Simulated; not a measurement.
This run on TiO needs a look.

input.yaml

```yaml
crystal:
  lattice:
    - [3.031, 0.0, 0.0]
    - [-1.5155, 2.6249229989, 0.0]
    - [0.0, 0.0, 3.2377]
  atoms:
    - { symbol: Ti, position: [0.6666666667, 0.3333333333, 0.0] }
    - { symbol: O, position: [0.0, 0.0, 0.5] }
hamiltonian:
  xc: pbe
  pseudopotentials: { kind: paw }
kpoints:
  mp_grid: { grid: [6, 6, 5] }
scf:
  occupations: { method: fermi_dirac, width: 0.05 }
  max_iter: 75
output:
  forces: true
  stress: true
  eigenvalues: true
accuracy: "yes please"
```

Potentials or basis: built-in PAW.

Command:

```sh
$ dft run input.yaml --threads 2 --pin off --max-ram 5632MiB --backend cpu --events-out ev --progress --plain --runs-dir out
```

Output:

```text
Error: YAML parse error: error: line 21 column 1: unknown variant `yes please`, expected one of low, medium, high
  --> <input>:21:1
   |
19 |   stress: true
20 |   eigenvalues: true
21 | accuracy: "yes please"
   | ^ unknown variant `yes please`, expected one of low, medium, high
```

Question: Diagnose the run.

Answer: The input was rejected before any iteration. The input holds a flaw that was put in on purpose: a value of the wrong type (accuracy = yes please).

The run behind this (2 atoms in its input) lasted 0.02 s of wall time on 2 threads of Arm Neoverse V1. The host was shared with other jobs. The program was a development build.
